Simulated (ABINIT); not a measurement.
# HfS2 (P-3m1) in ABINIT: single point with PBE

Aim: the single point of HfS2 with PBE.

All numbers are computed with ABINIT 10.8.3 (patched build); they aren't measurements. Logs are shortened: lines on timing, memory, paths and dates and some standing lists are left out, and cuts for length are marked. The log counts tension as positive stress, the text compression.

**What was measured.**

“Stress-Tuned Optical Transitions in Layered 1T-MX2 (M=Hf, Zr, Sn; X=S, Se) Crystals”, 2022, pmc:9565717 quotes, for a bulk crystal of HfS2: band gap 1.96 eV (indirect).

How close the calculation comes is told below.

### Step 1. Starting point

Symmetry: P-3m1, No. 164, trigonal system. The conventional cell has a = 3.640 Å, b = 3.640 Å, c = 6.056 Å, α = 90.00°, β = 90.00°, γ = 120.00°. Hf (site symmetry -3m) has 6 S at 2.54 Å as nearest neighbours. S (site symmetry 3m) has 3 Hf at 2.54 Å as nearest neighbours.

The cell is a database's computed one.

### Step 2. Single point, PBE

The input, run.abi:

```
# Pseudopotentials
pp_dirpath "./"
pseudos "Hf.upf, S.upf"

# Structure
acell 3*1.0
rprim
     6.8779684858     0.0000000000     0.0000000000
    -3.4389842429     5.9564954351     0.0000000000
     0.0000000000     0.0000000000    11.4433545989
ntypat 2
znucl 72 16
natom 3
typat 1 2 2
xred
     0.0000000000     0.0000000000     0.0000000000
     0.3333333333     0.6666666667     0.2360479500
     0.6666666667     0.3333333333     0.7639520500

# Plane-wave basis
ecut 26.0

# k points
kptopt 1
ngkpt 6 6 4
nshiftk 1
shiftk 0.0 0.0 0.0

# Exchange and correlation
ixc 11

# Bands and occupations
nband 16
occopt 3
tsmear 0.05 eV

# SCF cycle
nstep 100
tolvrs 1.0e-10

# Output
iomode 3
prtwf 0
prtden 0
prteig 0
prtebands 0
enunit 2
prtvol 2
```

Potentials or basis: PseudoDojo NC SR PBE v0.4.1 standard.

Command:

```
mpirun --bind-to none -np 4 abinit run.abi > log 2>&1
```

run.abo:

```text
.Version 10.8.3 of ABINIT
 Symmetries : space group P-3 m 1 (#164); Bravais hP (primitive hexag.)
================================================================================
 Values of the parameters that define the memory need of the present run
     intxc =       0    ionmov =       0      iscf =       7    lmnmax =       8
     lnmax =       8     mgfft =      54  mpssoang =       4    mqgrid =    3001
     natom =       3  nloc_mem =       1    nspden =       1   nspinor =       1
    nsppol =       1      nsym =      12    n1xccc =    2501    ntypat =       2
    occopt =       3   xclevel =       2
       mpw =        2994          nfft =       55296          nkpt =          24
================================================================================
================================================================================

--------------------------------------------------------------------------------
------------- Echo of variables that govern the present computation ------------
--------------------------------------------------------------------------------
 -outvars: echo values of preprocessed input variables --------
            acell      1.0000000000E+00  1.0000000000E+00  1.0000000000E+00 Bohr
              amu      1.78490000E+02  3.20660000E+01
             ecut      2.60000000E+01 Hartree
           enunit           2
              ixc          11
         kptrlatt        6    0    0      0    6    0      0    0    4
          kptrlen      4.12678109E+01
            natom           3
            nband          16
            ngfft          32      32      54
             nkpt          24
            nstep         100
             nsym          12
           ntypat           2
           occopt           3
           prtden           0
        prtebands           0
           prteig           0
           prtvol           2
            prtwf           0
            rprim      6.8779684858E+00  0.0000000000E+00  0.0000000000E+00
                      -3.4389842429E+00  5.9564954351E+00  0.0000000000E+00
                       0.0000000000E+00  0.0000000000E+00  1.1443354599E+01
          spgroup         164
           tolvrs      1.00000000E-10
           tsmear      1.83746611E-03 Hartree
            typat      1  2  2
           xangst      0.0000000000E+00  0.0000000000E+00  0.0000000000E+00
                       1.0173469168E-16  2.1013610926E+00  1.4294031062E+00
                       1.8198320888E+00  1.0506805463E+00  4.6261593597E+00
            xcart      0.0000000000E+00  0.0000000000E+00  0.0000000000E+00
                       1.9225070478E-16  3.9709969567E+00  2.7011803942E+00
[... 371 lines left out ...]
   1.45561    1.98638    3.22759    3.47376    5.91554    8.07414    8.34589   10.45337
 kpt#   4, nband= 16, wtk=  0.02083, kpt=  0.5000  0.0000  0.0000 (reduced coord)
 -57.59798  -26.32868  -26.21262  -26.18218   -7.35522   -6.92449   -0.37457    1.56121
   1.96343    2.02098    2.65872    3.16606    5.74229    8.48346    8.48757   10.81475
 kpt#   5, nband= 16, wtk=  0.04167, kpt=  0.1667  0.1667  0.0000 (reduced coord)
 -57.60030  -26.24925  -26.22718  -26.17517   -7.77075   -7.05207    0.80604    1.14947
   1.43180    2.08334    2.80370    3.91741    6.70168    7.23970    8.43347    9.39560
 kpt#   6, nband= 16, wtk=  0.08333, kpt=  0.3333  0.1667  0.0000 (reduced coord)
 -57.59798  -26.30405  -26.21355  -26.20656   -7.26256   -7.02781    0.10519    1.17174
[... 40 lines left out ...]
 kpt#  20, nband= 16, wtk=  0.04167, kpt=  0.3333  0.0000  0.5000 (reduced coord)
 -57.59953  -26.28223  -26.22207  -26.17148   -7.52779   -7.13476    0.24021    0.91395
   1.92627    2.23768    3.31606    3.53895    5.79849    8.13057    8.36926   10.16011
 kpt#  21, nband= 16, wtk=  0.02083, kpt=  0.5000  0.0000  0.5000 (reduced coord)
 -57.59798  -26.32858  -26.21269  -26.18214   -7.41199   -6.84729   -0.46512    1.10159
   1.85734    2.13338    3.34015    3.49729    5.60014    8.47143    8.52723   10.34080
 kpt#  22, nband= 16, wtk=  0.04167, kpt=  0.1667  0.1667  0.5000 (reduced coord)
 -57.60030  -26.24924  -26.22731  -26.17518   -7.63375   -7.21451    0.71571    0.89923
   1.85336    2.39813    2.75087    3.69528    6.88422    6.93537    8.56337    9.60080
 kpt#  23, nband= 16, wtk=  0.08333, kpt=  0.3333  0.1667  0.5000 (reduced coord)
 -57.59798  -26.30405  -26.21362  -26.20655   -7.28341   -7.00017    0.03162    0.87906
   1.84542    2.28149    2.53162    3.27212    6.46414    7.85379    8.48029    9.93033
 kpt#  24, nband= 16, wtk=  0.01389, kpt=  0.3333  0.3333  0.5000 (reduced coord)
 -57.59720  -26.27018  -26.27018  -26.20848   -7.04762   -7.04762    0.70381    0.81453
   0.81453    2.38286    2.64495    2.64495    7.20401    7.87247    7.87247   10.63505
 Total charge density [el/Bohr^3]
)     Maximum=    6.5976E-01  at reduced coord.    0.9375    0.8750    0.9630
)Next maximum=    6.5976E-01  at reduced coord.    0.9375    0.0625    0.9630
)     Minimum=    1.1248E-03  at reduced coord.    0.0000    0.0000    0.5000
)Next minimum=    1.1441E-03  at reduced coord.    0.0313    0.0000    0.5000
   Integrated=    2.4000E+01

--- !EnergyTerms
iteration_state     : {dtset: 1, }
comment             : Components of total free energy in Hartree
kinetic             :  2.21199660328600E+01
hartree             :  1.85243153360107E+01
xc                  : -2.06278084113482E+01
Ewald energy        : -4.65583702364969E+01
psp_core            :  2.04671576845084E+00
local_psp           : -5.99425908393407E+01
non_local_psp       :  5.77795918886977E+00
internal            : -7.86598131609944E+01
'-kT*entropy'       : -1.92837088275358E-08
total_energy        : -7.86598131802781E+01
total_energy_eV     : -2.14044255848525E+03
band_energy         : -1.02172384397002E+01
...

 Cartesian components of stress tensor (hartree/bohr^3)
  sigma(1 1)= -4.99962665E-05  sigma(3 2)=  0.00000000E+00
  sigma(2 2)= -4.99962665E-05  sigma(3 1)=  0.00000000E+00
  sigma(3 3)= -7.27374499E-05  sigma(2 1)=  0.00000000E+00

-Cartesian components of stress tensor (GPa)         [Pressure=  1.6940E+00 GPa]
- sigma(1 1)= -1.47094095E+00  sigma(3 2)=  0.00000000E+00
- sigma(2 2)= -1.47094094E+00  sigma(3 1)=  0.00000000E+00
- sigma(3 3)= -2.14000966E+00  sigma(2 1)=  0.00000000E+00

== END DATASET(S) ==============================================================
================================================================================

 -outvars: echo values of variables after computation  --------
            acell      1.0000000000E+00  1.0000000000E+00  1.0000000000E+00 Bohr
           etotal     -7.8659813180E+01
            fcart      6.5248075036E-29  7.5341987373E-30 -0.0000000000E+00
                      -5.2198460029E-29 -2.4109435959E-28  3.6685390791E-03
                      -1.3049615007E-29  2.3356016086E-28 -3.6685390791E-03
            rprim      6.8779684858E+00  0.0000000000E+00  0.0000000000E+00
                      -3.4389842429E+00  5.9564954351E+00  0.0000000000E+00
                       0.0000000000E+00  0.0000000000E+00  1.1443354599E+01
           strten     -4.9996266534E-05 -4.9996266489E-05 -7.2737449941E-05
                       0.0000000000E+00  0.0000000000E+00  0.0000000000E+00
           xangst      0.0000000000E+00  0.0000000000E+00  0.0000000000E+00
                       1.0173469168E-16  2.1013610926E+00  1.4294031062E+00
                       1.8198320888E+00  1.0506805463E+00  4.6261593597E+00
             xred      0.0000000000E+00  0.0000000000E+00  0.0000000000E+00
                       3.3333333333E-01  6.6666666667E-01  2.3604795000E-01
                       6.6666666667E-01  3.3333333333E-01  7.6395205000E-01
 Calculation completed.
```

Wall time 13 s (4 MPI ranks of Arm Neoverse V1, shared host); peak memory 0.28 GiB.

What came out:

```
Free energy                                           : -2140.4426 eV
Pressure                                              : 1.7 GPa
Largest force                                         : 0.189 eV/Å
Band gap on the k mesh                                : 1.24 eV, indirect (least direct gap 2.00 eV)
Valence electrons inside the program's atomic spheres : Hf 8.33; S 3.96
```

Forces in eV/Å, atoms in the order of the input:
```
Hf   0.000  0.000  0.000
S    0.000  0.000  0.189
S    0.000  0.000 -0.189
```

Caveat: spin-orbit coupling is left out, which moves the levels of the heavy elements; this functional lacks dispersion, which binds the layers, so the pressure and a relaxed spacing across them are unreliable.

### Step 3. How close it comes

Step 2. Measured gap of HfS2: 1.96 eV (indirect; quoted in “Stress-Tuned Optical Transitions in Layered 1T-MX2 (M=Hf, Zr, Sn; X=S, Se) Crystals”, 2022, pmc:9565717). This calculation gives 1.24 eV (-0.72 eV). Spin-orbit coupling on Hf is left out. The value is that of PBE on a finite k mesh, which can miss the band edges, without temperature or zero-point motion. Semilocal functionals fall short of measured gaps as a rule. The cell is a database's relaxed one, not the measured one, which moves gaps too.
